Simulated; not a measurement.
# Sr3SnO under changes of volume

One of the cells (26.844 Å³/atom); the others are scaled copies at fixed shape and fractional positions:

```
Sn Sr O
1.0
     5.12000    0.00000    0.00000
     0.00000    5.12000    0.00000
     0.00000    0.00000    5.12000
Sn Sr O
1 3 1
Direct
  0.00000 0.00000 0.00000
  0.50000 0.50000 0.00000
  0.50000 0.00000 0.50000
  0.00000 0.50000 0.50000
  0.50000 0.50000 0.50000
```

* Program: an electronic-structure code
* Functional: BLYP
* Potentials or basis: built-in PAW
* Cutoff: 420 eV (not typed: the program's choice for these potentials)
* k mesh: 5 × 5 × 5
* Occupations: fermi-dirac, width 0.05 eV
* Spin: no spin polarisation

| volume (Å³/atom) | energy over the lowest point (meV/atom) | pressure (GPa) |
| --- | --- | --- |
| 25.233 | 67.49 | 7.0 |
| 25.770 | ? | ? |
| 26.307 | 29.67 | 4.3 |
| 26.844 | 17.08 | 3.2 |
| 27.380 | 8.16 | 2.1 |
| 27.917 | 2.60 | 1.2 |
| 28.454 | 0.00 | 0.4 |

Q: What does the run at 25.770 Å³/atom give?

A: Energy over the lowest point 46.36 meV/atom; pressure 5.6 GPa.

Worked out: A Birch-Murnaghan fit of order 3 (a polynomial in V^(-2/3)) to the other rows has its minimum at 28.69 Å³/atom, just outside them, with B0 = V·E''(V) = 42 GPa and B' = 4.3. It gives 46.33 meV/atom at 25.770 Å³/atom, against the run's 46.36, and -dE/dV = 5.6 GPa, against 5.6.

Energies are extrapolated to zero smearing.

Caveats: the PAW data sets come from PBE, with cores solved anew for the run's functional, which leaves a small shift of forces and pressure.

Run times: 7 timed runs behind this (BLYP single point; inputs of 5 atoms) took 1.6 to 2.1 s of wall time each (median 1.7 s), on 2 threads of Arm Neoverse V1. Launch command: `dft run input.yaml --threads 2 --pin off --max-ram 5120MiB --backend cpu --events-out ev --progress --plain --runs-dir out`. The hosts were shared with other jobs. The program was a development build.
